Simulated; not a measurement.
Input of a run:

Contents of input.yaml:

```yaml
crystal:
  lattice:
    - [1.5739121241, 0.9086985885, 5.1181518042]
    - [-1.5739121241, 0.9086985885, 5.1181518042]
    - [0.0, -1.8173971771, 5.1181518042]
  atoms:
    - { symbol: Zr, position: [0.5, 0.5, 0.5] }
    - { symbol: Ti, position: [0.0, 0.0, 0.0] }
    - { symbol: "N", position: [0.256326, 0.256326, 0.256326] }
    - { symbol: "N", position: [0.743674, 0.743674, 0.743674] }
hamiltonian:
  xc: { exchange: pbe, correlation: pbe, exx: { coeff: 0.4, omega: 0.2 } }
  pseudopotentials: { kind: paw }
kpoints:
  mp_grid: { grid: [5, 5, 5] }
scf:
  occupations: { method: fermi_dirac, width: 0.05 }
output:
  forces: true
  stress: true
  eigenvalues: true
```

Potentials or basis: built-in PAW.

The run is started by

```bash
$ dft run input.yaml --threads 2 --pin off --max-ram 5632MiB --backend cpu --events-out ev --progress --plain --runs-dir out
```

Q: Estimate the band gap on the k mesh.

A: None (metal or under the smearing width).

Q: What does it give for the largest force?

A: 0.088 eV/Å.

Q: Predict the pressure.

A: -13.6 GPa.

Forces on the atoms (eV/Å):
```
Zr   0.000  0.000  0.000
Ti   0.000  0.000  0.000
N    0.000  0.000 -0.088
N    0.000  0.000  0.088
```

Caveat: the k mesh is coarse (spacing up to 0.47 Å⁻¹), so the values aren't converged, least of all with exact exchange; the pressure holds a Pulay correction of +0.3 GPa for the finite cutoff; the PAW data sets come from PBE, with cores solved anew for the run's functional, which leaves a small shift of forces and pressure; the thresholds are loose for stress.

A run of the calculation behind this (4 atoms in its input) took 54 s of wall time on 2 threads of Intel Xeon at 2.7 GHz, with a peak memory of 1.5 GiB. The host was shared with other jobs. The program was a development build.
